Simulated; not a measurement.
# K2Te: the band gap up the ladder of functionals

An exercise on one series of results from a longer session: the logs are not shown, and one member is left open.

The runs shown are made with an electronic-structure code. PAW datasets, plane waves. Computed at 0 K without zero-point motion; spin polarisation is off.

## The cell

The cell was relaxed beforehand with r2SCAN.

It is cubic, Fm-3m (No. 225); conventional cell a = 8.182 Å, 45.64 Å³ an atom. Near K stand 4 Te at 3.54 Å; near Te stand 8 K at 3.54 Å.

Structure file:

Space group Fm-3m (No. 225). a = 8.182 Å, b = 8.182 Å, c = 8.182 Å, α = 90.00°, β = 90.00°, γ = 90.00°
| atom | site | symmetry | x | y | z |
| --- | --- | --- | --- | --- | --- |
| K | 8c | -43m | 0.2500 | 0.7500 | 0.7500 |
| Te | 4a | m-3m | 0.0000 | 0.0000 | 0.0000 |

Set-up of the first run:

input.yaml reads:

```yaml
crystal:
  lattice:
    - [0.0, 4.0908710618, 4.0908710618]
    - [4.0908710618, 0.0, 4.0908710618]
    - [4.0908710618, 4.0908710618, 0.0]
  atoms:
    - { symbol: K, position: [0.25, 0.25, 0.25] }
    - { symbol: K, position: [0.75, 0.75, 0.75] }
    - { symbol: Te, position: [0.0, 0.0, 0.0] }
kpoints:
  mp_grid: { grid: [6, 6, 6] }
  band_path:
    path:
      - [[0.0, 0.0, 0.0], [0.5, 3.327945795559e-35, 0.5], [0.625, 0.25, 0.625]]
      - [[0.375, 0.375, 0.75], [0.0, 0.0, 0.0], [0.5, 0.5, 0.5], [0.5, 0.25, 0.75], [0.5, 3.327945795559e-35, 0.5]]
    npoints: 10
hamiltonian:
  xc: pbe
scf:
  occupations: { method: fermi_dirac, width: 0.02 }
  n_extra_bands: 4
output:
  forces: true
  stress: true
  eigenvalues: true
  write_density: true
  write_potential: true
  elf: true
  volumetric_format: npy
```

On the command line:

```console
$ dft run input.yaml --threads 2 --pin off --max-ram 2211MiB --backend cpu --events-out ev --progress --plain --runs-dir out
```

Among the steps run: PBE band path; r2SCAN at the same geometry; HSE06 at the same geometry; PBE+SOC at the same geometry; PBE0 at the same geometry; LDA at the same geometry; G0W0 on PBE; One-shot GW from PBE; Single point with DDH-PBE0; Single point with HSE06+SOC; Hartree-Fock; Single point with LC-ωPBE.

One of the session's tables, all rows but one given; the rest of the session is left out.

```
                      level  gap (eV)
                        PBE      2.18
                     r2SCAN      2.59
                      HSE06      2.94
                    PBE+SOC      1.97
                       PBE0      3.60
                        LDA      1.94
 G0W0@PBE (408 empty bands)      3.57
G0W0@PBE (1014 empty bands)      3.62
                   DDH-PBE0         ?
                  HSE06+SOC      2.71
               Hartree-Fock      7.99
                    LC-ωPBE      7.39
```

**Question.** Estimate the row for DDH-PBE0.

**Answer.** gap (eV): 3.82. In the column «gap (eV)» it lies between G0W0@PBE (1014 empty bands) (3.62) and LC-ωPBE (7.39).

Meshes: PBE 6×6×6, r2SCAN 6×6×6, HSE06 4×4×4, PBE+SOC 6×6×6, PBE0 4×4×4, LDA 6×6×6, DDH-PBE0 4×4×4, HSE06+SOC 4×4×4, Hartree-Fock 4×4×4, LC-ωPBE 4×4×4.

The gap runs from 1.94 eV (LDA) to 7.99 eV (Hartree-Fock). Against G0W0@PBE, PBE is short by 1.44 eV, at 60 % of it, and r2SCAN 72 %. PBE0 lies 0.66 eV above HSE06, which differs from it by screening the long-range exchange. Hartree-Fock lies above G0W0@PBE by 4.4 eV. G0W0 here is at a finite number of bands, screening cutoff and k mesh, not at the basis limit.

Limits of these values: Warnings in the runs' records: stress scf threshold loose, stress exchange threshold loose, slots ram shed.

Run times: 12 timed runs behind this (inputs of 3 atoms) took 1.5 s to 19 min of wall time each (median 54 s), on 2 threads of Intel Xeon Platinum 8488C (Sapphire Rapids). Of these: LDA single point, 1.5 s; PBE band structure, 3.2 s; r2SCAN single point, 3.5 s; LC-wPBE single point, 30 s; PBE0 single point, 51 s; HSE06 single point, 57 s. This isn't a like-for-like benchmark. The hosts were shared, and the program was a development build.
